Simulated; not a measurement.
The system is TiAs.

```xyz
4
Lattice="3.6802 0.0000 0.0000 -1.8401 3.1871 0.0000 0.0000 0.0000 6.0237" Properties=species:S:1:pos:R:3 pbc="T T T"
As    0.0000    2.1248    1.5059
As    1.8401    1.0624    4.5178
Ti    0.0000    0.0000    0.0000
Ti    0.0000    0.0000    3.0118
```

The cell is a database's computed one.

* Program: an electronic-structure code
* Task: relaxation of cell and atoms
* Functional: PBE0
* Potentials or basis: built-in PAW
* Cutoff: 420 eV (not typed: the program's choice for these potentials)
* k mesh: 6 × 6 × 4
* Occupations: fermi-dirac, width 0.05 eV
* Spin: no spin polarisation

At the start: volume 17.66 Å³/atom.

Question: Where does the relaxation end?

Answer: It ends after 6 steps and the volume is 17.25 Å³/atom (-2.3 %); space group P6_3/mmc (No. 194, to 0.05 Å).

The path:
| step | energy change (eV) | largest force (eV/Å) | volume (Å³) |
| --- | --- | --- | --- |
| 1 | 0.0000 | 0.0000 | 70.65 |
| 2 | -0.0135 | 0.0000 | 68.34 |
| 3 | -0.0160 | 0.0000 | 69.04 |
| 4 | -0.0161 | 0.0000 | 69.02 |
| 5 | -0.0161 | 0.0000 | 69.01 |
| 6 | -0.0156 | 0.0000 | 69.01 |

Final structure:
```
CELL_PARAMETERS angstrom
3.64087 0.00000 0.00000
-1.82043 3.15308 0.00000
0.00000 0.00000 6.01120
ATOMIC_POSITIONS crystal
As 0.33333 0.66667 0.25000
As 0.66667 0.33333 0.75000
Ti 0.00000 0.00000 0.00000
Ti 0.00000 0.00000 0.50000
```

Caveat: the plane-wave basis is chosen anew once the cell has moved, so the energies of steps on either side of that aren't comparable; the PAW data sets come from PBE, with cores solved anew for the run's functional, which leaves a small shift of forces and pressure.

Timing: the PBE0 cell relaxation behind this (4 atoms in its input) took 3.2 min (wall time) on one NVIDIA H100 GPU, with 2 threads of AMD EPYC 7R13 (Zen 3). The host was shared with other jobs. The program was a development build.
